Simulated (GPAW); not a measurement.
A run of GPAW 26.7.0 is set up as follows.

Contents of run.py:

```python
from ase.dft.bandgap import bandgap
from ase.io import write
from ase.spacegroup import crystal
from gpaw import GPAW, PW

# Si 4a
# C 4c
atoms = crystal(['Si', 'C'],
                basis=[[0.0, 0.0, 0.0],
                       [0.25, 0.25, 0.25]],
                spacegroup=216, setting=1,  # F-43m
                cellpar=[4.358, 4.358, 4.358, 90.0, 90.0, 90.0],
                primitive_cell=True)

calc = GPAW(mode=PW(800),
            xc={'name': 'optPBE-vdW', 'backend': 'libvdwxc'},
            kpts={'size': (10, 10, 10), 'gamma': True},
            occupations={'name': 'fermi-dirac', 'width': 0.05},
            nbands=11,
            convergence={'density': 1e-05, 'energy': 1e-05},
            maxiter=150,
            txt='gpaw.txt')
atoms.calc = calc
energy = atoms.get_potential_energy()
forces = atoms.get_forces()
calc.write('gs.gpw')
write('result.traj', atoms)
print(f'Energy: {energy:.6f} eV')
print('Forces (eV/A):')
print(forces.round(4))
print('Fermi level:', round(calc.get_fermi_level(), 4), 'eV')
print(f'Gap: {bandgap(calc)[0]:.4f} eV, direct: {bandgap(calc, direct=True)[0]:.4f} eV')

path = atoms.cell.bandpath('GXWKGLUWLK,UX', npoints=60, eps=1e-4)
bs_calc = calc.fixed_density(kpts=path, symmetry='off', nbands=19,
                             convergence={'bands': 'CBM+6.0', 'eigenstates': 1e-6}, txt='bands.txt')
bs = bs_calc.band_structure()
bs.write('bs.json')
print(f'Gap on the path: {bandgap(bs_calc)[0]:.4f} eV')
```

Potentials or basis: GPAW PAW data sets (gpaw-data 1.2.1), pw.

Launch:

```sh
$ OMP_NUM_THREADS=1 python run.py
```

Problem. What does it give for the band gap on the k mesh?

Solution. 1.53 eV, indirect (least direct gap 4.69 eV).

Problem. Predict the band gap along the path.

Solution. 1.53 eV, indirect (least direct gap 4.69 eV).

Levels at the corners of the path, in eV from the valence-band top:
```csv
point,band 1,band 2,band 3,band 4,band 5,band 6,band 7,band 8
Γ,-15.32,0.00,0.00,0.00,6.41,7.38,7.38,7.38
X,-10.34,-7.73,-3.15,-3.15,1.53,4.47,14.08,14.08
W,-10.12,-6.97,-4.92,-4.61,5.33,9.52,9.55,9.92
K,-10.35,-7.21,-5.46,-2.57,3.26,7.88,11.92,12.54
Γ,-15.32,0.00,0.00,0.00,6.41,7.38,7.38,7.38
L,-11.79,-8.45,-1.04,-1.04,5.55,7.32,7.32,10.25
U,-10.35,-7.21,-5.46,-2.57,3.26,7.88,11.92,12.54
W,-10.12,-6.97,-4.92,-4.61,5.33,9.52,9.55,9.92
L,-11.79,-8.45,-1.04,-1.04,5.55,7.32,7.32,10.25
K,-10.35,-7.21,-5.46,-2.57,3.26,7.88,11.92,12.54
U,-10.35,-7.21,-5.46,-2.57,3.26,7.88,11.92,12.54
X,-10.34,-7.73,-3.15,-3.15,1.53,4.47,14.08,14.08
```

Caveat: the PAW data sets were made with another functional, which shifts forces and pressure a little.

**The experiment to reproduce.**

From “Insight into the structural, elastic and electronic properties of a new orthorhombic 6O-SiC polytype”, 2020, pmc:7200658, for a bulk crystal of SiC: band gap 2.4 eV (indirect).

Measured gap of SiC: 2.4 eV (indirect; quoted in “Insight into the structural, elastic and electronic properties of a new orthorhombic 6O-SiC polytype”, 2020, pmc:7200658). This calculation gives 1.53 eV (-0.87 eV). The value is that of optPBE-vdW, without temperature or zero-point motion.

The optPBE-vdW band structure behind this (2 atoms in its input) took 17 s (wall time) on one thread of AMD EPYC 9R14 (Zen 4). The host was shared, so the time is rough.
